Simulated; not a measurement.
**AlHO2: Electric field gradients**

The cell is a COD entry whose atoms were relaxed with PBE, the cell held.

Space group Pnma (No. 62); a = 9.4253, b = 2.8452, c = 4.4007 Å.

| site | Wyckoff | site symmetry | x | y | z |
| --- | --- | --- | --- | --- | --- |
| Al | 4c | .m. | 0.8570 | 0.7500 | 0.0506 |
| H | 4c | .m. | 0.0927 | 0.7500 | 0.4124 |
| O9 | 4c | .m. | 0.1965 | 0.7500 | 0.7009 |
| O13 | 4c | .m. | 0.0553 | 0.7500 | 0.1963 |

One atom of each set is listed.

Level of theory: DFT, PBE, plane waves and PAW, scalar-relativistic, 420 eV cutoff, Γ-centred 3×7×5 k-points, Fermi–Dirac smearing 0.02 eV.

C_Q = eQV_zz/h, which is 24.18 MHz for Q = 1 b and V_zz = 10²¹ V/m²; η = (V_xx − V_yy)/V_zz. ν_Q = 3|C_Q|/[2I(2I − 1)].

Al-27: I = 5/2, Q = 146.6 mb; 2H: I = 1, Q = 2.858 mb; ¹⁷O: I = 5/2, Q = -25.58 mb. Q values from Pyykkö, Mol. Phys. 116, 1328 (2018).

```
site  atoms                                              first shell  C_Q (MHz)     η  ν_Q (MHz)
  Al      4                                       6 O at 1.86–1.98 Å       2.61  0.70      0.391
   H      4                        1 O at 1.01 Å; also 1 O at 1.60 Å      0.164  0.02      0.245
  O9      4             3 Al at 1.86–1.87 Å; also 3 H at 1.60–2.61 Å       1.79  0.53      0.268
 O13      4  1 H at 1.01 Å, 3 Al at 1.97–1.98 Å; also 1 Al at 3.05 Å      -4.84  0.13      0.726
```

At H V_zz points along its bond to O (within 4°). At O9 V_zz stands upright on the plane through its three neighbours (within 5°). At O13 V_zz points along its shortest bond, to H (within 3°).

At this cell the principal stresses reach 5 GPa in size with PBE, which can matter for small gradients.

The relaxation (6 steps) took 41 s of wall time (41 s of CPU time) and 0.42 GiB at its peak, on 1 thread of Arm Neoverse V1 (aarch64; 8 cores open to the job, memory cap 2.5 GiB, no GPU), a shared host with a load of 0.4 a core.
